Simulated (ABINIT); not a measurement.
# ZrC (Fm-3m) in ABINIT: settings compared, part 2 of 3

ABINIT 10.8.3 (patched build). Earlier steps stand in the parts before.

### 3 Band structure, r2SCAN

The input, run.abi:

```
# Datasets: ground state, then fixed potential
ndtset 2

# Pseudopotentials
pp_dirpath "./"
pseudos "Zr.LDA_PW-JTH.xml, C.LDA_PW-JTH.xml"

# Structure
acell 6.3204064841 6.3204064841 6.3204064841
rprim
     0.0000000000     0.7071067812     0.7071067812
     0.7071067812     0.0000000000     0.7071067812
     0.7071067812     0.7071067812     0.0000000000
ntypat 2
znucl 40 6
natom 2
typat 1 2
xred
     0.5000000000     0.5000000000     0.5000000000
     0.0000000000     0.0000000000     0.0000000000

# Plane-wave basis
ecut 653.073270 eV
pawecutdg 46.0

# Exchange and correlation
ixc -497498
usekden 1
pawxcdev 0

# Bands and occupations
occopt 3
tsmear 0.00183747

# SCF cycle
nstep 100

# Output
iomode 3
prtwf 0
prteig 0
prtebands 0
enunit 1
prtden1 1
prtkden1 1

# Dataset 1
kptopt1 1
ngkpt1 10 10 10
nshiftk1 1
shiftk1 0.0 0.0 0.0
nband1 12
tolvrs1 1.0e-7

# Dataset 2: bands along G-X-W-K-G-L-U-W-L-K
iscf2 -2
getden2 1
getkden2 1
nband2 16
nbdbuf2 2
tolwfr2 1.0e-12
kptopt2 -9
ndivsm2 5
prteig2 1
prtvol2 -3
kptbounds2
     0.0000000000     0.0000000000     0.0000000000
     0.5000000000     0.0000000000     0.5000000000
     0.5000000000     0.2500000000     0.7500000000
     0.3750000000     0.3750000000     0.7500000000
     0.0000000000     0.0000000000     0.0000000000
     0.5000000000     0.5000000000     0.5000000000
     0.6250000000     0.2500000000     0.6250000000
     0.5000000000     0.2500000000     0.7500000000
     0.5000000000     0.5000000000     0.5000000000
     0.3750000000     0.3750000000     0.7500000000
```

Potentials or basis: JTH PAW LDA v2.0.

Launch:

```
$ abinit run.abi > log 2>&1
```

Hardware: 1 thread of Arm Neoverse V1, shared host.

It converged, with:

```yaml
Free_energy: -1084.4435 eV
Pressure: -1.5 GPa
Band_gap_on_the_k_mesh: none (metal or under the smearing width)
Valence_electrons_inside_the_program's_atomic_spheres: Zr 9.00; C 2.41
```

Levels at the corners of the path, in eV from the Fermi level:
| point | band 6 | band 7 | band 8 | band 9 | band 10 | band 11 |
| --- | --- | --- | --- | --- | --- | --- |
| Γ | 0.90 | 0.90 | 0.90 | 1.27 | 1.27 | 1.27 |
| X | -2.24 | -1.59 | -0.03 | -0.03 | 4.48 | 5.82 |
| W | -2.76 | -2.43 | -2.43 | 3.46 | 3.46 | 5.83 |
| K | -3.11 | -2.42 | -1.69 | 1.64 | 5.06 | 5.59 |
| Γ | 0.90 | 0.90 | 0.90 | 1.27 | 1.27 | 1.27 |
| L | -5.40 | -3.06 | -3.06 | 4.67 | 4.67 | 5.56 |
| U | -3.11 | -2.42 | -1.69 | 1.64 | 5.06 | 5.59 |
| W | -2.76 | -2.43 | -2.43 | 3.46 | 3.46 | 5.83 |
| L | -5.40 | -3.06 | -3.06 | 4.67 | 4.67 | 5.56 |
| K | -3.11 | -2.42 | -1.69 | 1.64 | 5.06 | 5.59 |

Caveat: totals of a meta-GGA on PAW files have another zero than those of a GGA; the PAW data sets were made with another functional, which shifts forces and pressure a little.

### 4 Band structure, SCAN

Edit run.abi of step 3 so:

```diff
@@ -5,10 +5,10 @@
 pp_dirpath "./"
-pseudos "Zr.LDA_PW-JTH.xml, C.LDA_PW-JTH.xml"
+pseudos "Zr.GGA_PBE-JTH.xml, C.GGA_PBE-JTH.xml"
 
 # Structure
-acell 6.3204064841 6.3204064841 6.3204064841
+acell 3*1.0 Angstrom
 rprim
-     0.0000000000     0.7071067812     0.7071067812
-     0.7071067812     0.0000000000     0.7071067812
-     0.7071067812     0.7071067812     0.0000000000
+     0.0000000000     2.3650000000     2.3650000000
+     2.3650000000     0.0000000000     2.3650000000
+     2.3650000000     2.3650000000     0.0000000000
 ntypat 2
@@ -26,3 +26,3 @@
 # Exchange and correlation
-ixc -497498
+ixc -263267
 usekden 1
@@ -32,3 +32,3 @@
 occopt 3
-tsmear 0.00183747
+tsmear 0.05 eV
 
@@ -42,5 +42,7 @@
 prtebands 0
-enunit 1
 prtden1 1
 prtkden1 1
+prtvha1 1
+prtvclmb1 1
+prtpot1 1
 
@@ -62,5 +64,4 @@
 kptopt2 -9
-ndivsm2 5
+ndivsm2 8
 prteig2 1
-prtvol2 -3
 kptbounds2
```

Potentials or basis: JTH PAW PBE v2.0.

Launch:

```
$ abinit run.abi > log 2>&1
```

run.abo:

```text
.Version 10.8.3 of ABINIT
 DATASET    1 : space group Fm -3 m (#225); Bravais cF (face-center cubic)
================================================================================
 Values of the parameters that define the memory need for DATASET  1.
     intxc =       0    ionmov =       0      iscf =      17    lmnmax =      18
     lnmax =       6     mgfft =      30  mpssoang =       3    mqgrid =    3001
     natom =       2  nloc_mem =       2    nspden =       1   nspinor =       1
    nsppol =       1      nsym =      48    n1xccc =       1    ntypat =       2
    occopt =       3   xclevel =       2
       mpw =        1014          nfft =       27000          nkpt =          47
 PAW method is used; the additional fine FFT grid is defined by:
   mgfftf=        40    nfftf =     64000
================================================================================
================================================================================

 DATASET    2 : space group Fm -3 m (#225); Bravais cF (face-center cubic)
================================================================================
 Values of the parameters that define the memory need for DATASET  2.
     intxc =       0    ionmov =       0      iscf =      -2    lmnmax =      18
     lnmax =       6     mgfft =      30  mpssoang =       3    mqgrid =    3001
     natom =       2  nloc_mem =       2    nspden =       1   nspinor =       1
    nsppol =       1      nsym =      48    n1xccc =       1    ntypat =       2
    occopt =       3   xclevel =       2
       mpw =        1018          nfft =       27000          nkpt =         139
 PAW method is used; the additional fine FFT grid is defined by:
   mgfftf=        40    nfftf =     64000
================================================================================
================================================================================

--------------------------------------------------------------------------------
------------- Echo of variables that govern the present computation ------------
--------------------------------------------------------------------------------
 -outvars: echo values of preprocessed input variables --------
[... 1204 lines left out ...]
 kpt#   2, nband= 16, wtk=  1.00000, kpt=  0.0217  0.0000  0.0217 (reduced coord)
  -1.42034   -0.57324   -0.57314   -0.57314   -0.02163    0.44625    0.44813    0.44813
   0.46486    0.47122    0.47122    0.52513    0.53146    0.69755    0.82475    1.25072
 kpt#   3, nband= 16, wtk=  1.00000, kpt=  0.0435  0.0000  0.0435 (reduced coord)
  -1.42027   -0.57366   -0.57328   -0.57328   -0.02007    0.43089    0.44058    0.44058
   0.46261    0.48111    0.48111    0.52583    0.54639    0.70150    0.82911    1.23669
 kpt#   4, nband= 16, wtk=  1.00000, kpt=  0.0652  0.0000  0.0652 (reduced coord)
  -1.42017   -0.57436   -0.57351   -0.57351   -0.01753    0.41242    0.43333    0.43333
   0.45899    0.49221    0.49221    0.52698    0.56388    0.70828    0.83623    1.21760
 kpt#   5, nband= 16, wtk=  1.00000, kpt=  0.0870  0.0000  0.0870 (reduced coord)
  -1.42002   -0.57530   -0.57382   -0.57382   -0.01408    0.39331    0.42680    0.42680
   0.45421    0.50404    0.50404    0.52857    0.58122    0.71809    0.84588    1.19658
 kpt#   6, nband= 16, wtk=  1.00000, kpt=  0.1087  0.0000  0.1087 (reduced coord)
  -1.41984   -0.57646   -0.57422   -0.57422   -0.00987    0.37465    0.42108    0.42108
[... 386 lines left out ...]
  -1.41603   -0.59644   -0.58695   -0.57886    0.05602    0.27483    0.32560    0.33728
   0.51541    0.59351    0.61367    0.70635    0.73666    0.83680    0.92143    0.95336
 kpt# 136, nband= 16, wtk=  1.00000, kpt=  0.4018  0.4018  0.6964 (reduced coord)
  -1.41593   -0.59534   -0.58843   -0.57931    0.05212    0.28314    0.32705    0.34230
   0.50591    0.59571    0.61675    0.70084    0.72652    0.85331    0.91440    0.95112
 kpt# 137, nband= 16, wtk=  1.00000, kpt=  0.3929  0.3929  0.7143 (reduced coord)
  -1.41585   -0.59440   -0.58964   -0.57974    0.04853    0.29105    0.32823    0.34738
   0.49662    0.59846    0.61994    0.69716    0.71597    0.86778    0.90563    0.95148
 kpt# 138, nband= 16, wtk=  1.00000, kpt=  0.3839  0.3839  0.7321 (reduced coord)
  -1.41579   -0.59393   -0.59021   -0.58013    0.04531    0.29827    0.32913    0.35245
   0.48769    0.60172    0.62269    0.69601    0.70505    0.87864    0.89561    0.95550
 kpt# 139, nband= 16, wtk=  1.00000, kpt=  0.3750  0.3750  0.7500 (reduced coord)
  -1.41575   -0.59423   -0.58986   -0.58047    0.04248    0.30458    0.32979    0.35746
   0.47927    0.60535    0.62469    0.69384    0.69761    0.88301    0.88714    0.96349

== END DATASET(S) ==============================================================
================================================================================

 -outvars: echo values of variables after computation  --------
            acell      1.8897261259E+00  1.8897261259E+00  1.8897261259E+00 Bohr
           etotal1    -4.0286996421E+01
            fcart1    -0.0000000000E+00 -0.0000000000E+00 -0.0000000000E+00
                      -0.0000000000E+00 -0.0000000000E+00 -0.0000000000E+00
            rprim      0.0000000000E+00  2.3650000000E+00  2.3650000000E+00
                       2.3650000000E+00  0.0000000000E+00  2.3650000000E+00
                       2.3650000000E+00  2.3650000000E+00  0.0000000000E+00
           strten1     6.3732861898E-05  6.3732861898E-05  6.3732861898E-05
                       0.0000000000E+00  0.0000000000E+00  0.0000000000E+00
           xangst      2.3650000000E+00  2.3650000000E+00  2.3650000000E+00
                       0.0000000000E+00  0.0000000000E+00  0.0000000000E+00
             xred      5.0000000000E-01  5.0000000000E-01  5.0000000000E-01
                       0.0000000000E+00  0.0000000000E+00  0.0000000000E+00
 Calculation completed.
```

What came out:

| Item | Value |
| --- | --- |
| Free energy | -1096.2650 eV |
| Pressure | -1.9 GPa |
| Band gap on the k mesh | none (metal or under the smearing width) |
| Valence electrons inside the program's atomic spheres | Zr 9.00; C 2.41 |

Levels at the corners of the path, in eV from the Fermi level:
| point | band 6 | band 7 | band 8 | band 9 | band 10 | band 11 |
| --- | --- | --- | --- | --- | --- | --- |
| Γ | 0.92 | 0.92 | 0.92 | 1.26 | 1.26 | 1.26 |
| X | -2.26 | -1.62 | -0.03 | -0.03 | 4.50 | 5.83 |
| W | -2.75 | -2.45 | -2.45 | 3.45 | 3.45 | 5.84 |
| K | -3.12 | -2.43 | -1.68 | 1.63 | 5.06 | 5.59 |
| Γ | 0.92 | 0.92 | 0.92 | 1.26 | 1.26 | 1.26 |
| L | -5.41 | -3.04 | -3.04 | 4.68 | 4.68 | 5.55 |
| U | -3.12 | -2.43 | -1.68 | 1.63 | 5.06 | 5.59 |
| W | -2.75 | -2.45 | -2.45 | 3.45 | 3.45 | 5.84 |
| L | -5.41 | -3.04 | -3.04 | 4.68 | 4.68 | 5.55 |
| K | -3.12 | -2.43 | -1.68 | 1.63 | 5.06 | 5.59 |

Caveat: totals of a meta-GGA on PAW files have another zero than those of a GGA; the PAW data sets were made with another functional, which shifts forces and pressure a little.

[end of part 2 of 3]
